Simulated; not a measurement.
The system is CaSb2.

```
Sb Ca
1.0
     4.69673    0.00000    0.00000
     0.00000    4.27080    0.00000
    -2.02930    0.00000    8.76930
Sb Ca
4 2
Direct
  0.95001 0.75000 0.38303
  0.04999 0.25000 0.61697
  0.19961 0.75000 0.98053
  0.80039 0.25000 0.01947
  0.59071 0.75000 0.71222
  0.40929 0.25000 0.28778
```

The cell is a database's computed one.

Program: an electronic-structure code. Alike in all runs: potentials or basis built-in PAW; cell as given; cutoff (eV) 420.

Problem. Order these runs on this cell by their pressure, lowest first.
A. level RPBE; spin off; k mesh 6 × 6 × 3; smearing fermi-dirac 0.05 eV; points for each segment of the path 14
B. level PBEsol; spin SOC, no magnetisation; k mesh 5 × 5 × 3; smearing fermi-dirac 0.05 eV; points for each segment of the path 14
C. level PBE; spin off; k mesh 6 × 6 × 3; smearing gaussian 0.012 eV

Solution. B (-1.9 GPa), C (0.2 GPa), A (1.8 GPa).

Caveats: the PAW data sets come from PBE, with cores solved anew for the run's functional, which leaves a small shift of forces and pressure (some runs).

Wall-clock times with 6 atoms in the input: PBE single point, 8.1 s; RPBE band structure, 21 s; PBEsol band structure with spin-orbit coupling, 7.2 min. They ran on 2 threads of AMD EPYC 7R43 (Zen 3). Each time covers all that its run computed. The hosts were shared, and the program was a development build.
